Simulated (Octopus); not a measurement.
# CaSi2 under changes of volume

One of the cells (22.250 Å³/atom); the others are scaled copies at fixed shape and fractional positions:

```
CELL_PARAMETERS angstrom
3.85000 0.00000 0.00000
-1.92500 3.33420 0.00000
0.00000 0.00000 5.20000
ATOMIC_POSITIONS crystal
Ca 0.00000 0.00000 0.00000
Si 0.66667 0.33333 0.60000
Si 0.33333 0.66667 0.40000
```

Measurements of this composition are mostly on another form, of space group No. 166.

| Property | Result |
| --- | --- |
| Program | Octopus 16.4 |
| Functional | PBEsol |
| Potentials or basis | pseudodojo_pbesol (PseudoDojo 0.4, PBEsol) |
| Grid spacing | 0.138 × 0.138 × 0.137 Å |
| k mesh | 8 × 8 × 5 |
| Occupations | fermi-dirac, width 0.05 eV |
| Spin | no spin polarisation |

```csv
volume (Å³/atom),energy over the lowest point (meV/atom),largest force (eV/Å)
20.915,0.04,0.795
21.360,0.00,0.824
21.805,?,?
22.250,10.74,0.870
22.695,21.00,0.888
23.140,34.07,0.904
23.585,49.88,0.917
```

Task: What does the run at 21.805 Å³/atom give?

Result: Energy over the lowest point 3.59 meV/atom; largest force 0.849 eV/Å.

Worked out: A Birch-Murnaghan fit of order 3 (a polynomial in V^(-2/3)) to the other rows has its minimum at 21.14 Å³/atom with B0 = V·E''(V) = 66 GPa and B' = 2.9 at fixed shape and positions, which overstates the stiffness. It gives 3.67 meV/atom at 21.805 Å³/atom, against the run's 3.59.

Energies are extrapolated to zero smearing.

Timing: 7 timed runs behind this (PBEsol equation of state; inputs of 3 atoms) needed 6.8 to 7.3 min of wall time each (median 6.9 min), on one thread of Arm Neoverse V1. Launch command: `OMP_NUM_THREADS=1 octopus > out.log`. The hosts were shared, so the times are rough.
